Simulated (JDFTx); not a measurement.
MgZnO2, 4 atoms in the cell. Symmetry: R-3m, No. 166, trigonal system. Conventional cell: a = 3.044 Å, b = 3.044 Å, c = 14.839 Å, α = 90.00°, β = 90.00°, γ = 120.00°. Around Zn (site symmetry -3m) lie 6 O at 2.17 Å. Mg (site symmetry -3m) is surrounded by 6 O at 2.12 Å. O (site symmetry 3m) has 3 Mg at 2.12 Å and 3 Zn at 2.17 Å as nearest neighbours. The cell comes from a database or a generator and needn't be the stable form of this composition.

| Quantity | Value |
| --- | --- |
| Program | JDFTx 1.7.0 (patched build) |
| Task | single point |
| Functional | PBEsol |
| Potentials or basis | PseudoDojo-SR-PBEsol-0.4.1-standard with smoothed tails |
| Cutoff | 1143 eV |
| Density cutoff | 9143 eV |
| k mesh | 10 × 10 × 10 |
| Occupations | fermi-dirac, width 0.05 eV |
| Spin | no spin polarisation |
| Local potential set to -Z/r beyond | 6 bohr |
| Bands | 29 |
| Density cutoff over wavefunction cutoff | 8 |
| Max SCF steps | 100 |
| SCF threshold on the energy | 1e-09 Ha |
| Solver of the electrons | scf |
| Further solve for the empty bands | yes |

Potentials or basis: PseudoDojo-SR-PBEsol-0.4.1-standard with smoothed tails.

Run with:

```sh
$ jdftx -c 1 -i MgZnO2.in -o MgZnO2.out
```

Hardware: 1 thread of Intel(R) Xeon(R) Processor @ 2.70GHz, on a shared host.

Task: Estimate the wall time of this run.

Result: Wall time 15 min on 1 thread of Intel(R) Xeon(R) Processor @ 2.70GHz, with other jobs on the host, peak memory 0.59 GiB. Counts: scf iterations 11, bands 29, k points 116, plane waves 3481.
